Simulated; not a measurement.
Cell and atoms are relaxed with the symmetry kept. Start:

```cif
data_structure
_symmetry_space_group_name_H-M 'Fd-3m:1'
_symmetry_Int_Tables_number 227
_cell_length_a 8.6250
_cell_length_b 8.6250
_cell_length_c 8.6250
_cell_angle_alpha 90.000
_cell_angle_beta 90.000
_cell_angle_gamma 90.000
_cell_volume 641.62
loop_
_atom_site_label
_atom_site_type_symbol
_atom_site_symmetry_multiplicity
_atom_site_Wyckoff_symbol
_atom_site_fract_x
_atom_site_fract_y
_atom_site_fract_z
_atom_site_occupancy
Ti1 Ti 32 e 0.88106 0.11894 0.11894 1
C1 C 16 c 0.12500 0.12500 0.12500 1
```

These are results of an electronic-structure code, DFT PBE, scalar-relativistic, plane waves, PAW, not measurements.

Plane waves to 420 eV, a k mesh through Γ of 8×8×8 on the computed 12-atom cell and Gaussian smearing (0.10 eV); no spin polarisation.

Task: What does it relax to?

Result: The volume rises by 0.05 Å³/atom to 13.42 Å³/atom, and the energy changes by under 0.1 meV/atom. Final structure:
```
Ti C
1.0
     0.00000    4.31775    4.31775
     4.31775    0.00000    4.31775
     4.31775    4.31775    0.00000
Ti C
8 4
Cartesian
  3.2921 5.3434 5.3434
  3.2921 3.2921 3.2921
  5.3434 5.3434 3.2921
  5.4510 7.5023 5.4510
  7.5023 7.5023 7.5023
  7.5023 5.4510 5.4510
  5.4510 5.4510 7.5023
  5.3434 3.2921 5.3434
  5.3972 5.3972 5.3972
  5.3972 3.2383 3.2383
  3.2383 3.2383 5.3972
  3.2383 5.3972 3.2383
```

Course of the relaxation (steps run on the plane waves of an earlier cell, and the basis is chosen afresh near the end, so energy and pressure can step there; trial steps that raised the energy were taken back; energies are free energies):

| step | E − E_final (meV/atom) | largest force component (eV/Å) | P (GPa) | V (Å³/atom) |
| --- | --- | --- | --- | --- |
| 1 | 0.1 | 0.013 | 0.42 | 13.37 |
| 2 | 0.5 | 0.060 | -0.44 | 13.49 |
| 3 | 0.0 | 0.006 | 0.08 | 13.41 |
| 4 | 0.0 | 0.002 | -0.03 | 13.42 |
| 5 | 0.0 | 0.002 | -0.02 | 13.42 |

A run of the PBE cell relaxation behind this (12 atoms in its input) took 50 s on 2 threads of Arm Neoverse V2, with a peak memory of 0.65 GiB. Launch command: `dft run input.yaml --threads 2 --pin off --max-ram 5120MiB --backend cpu --events-out ev --progress --plain --runs-dir out`. The host was shared with other jobs. The program was a development build.
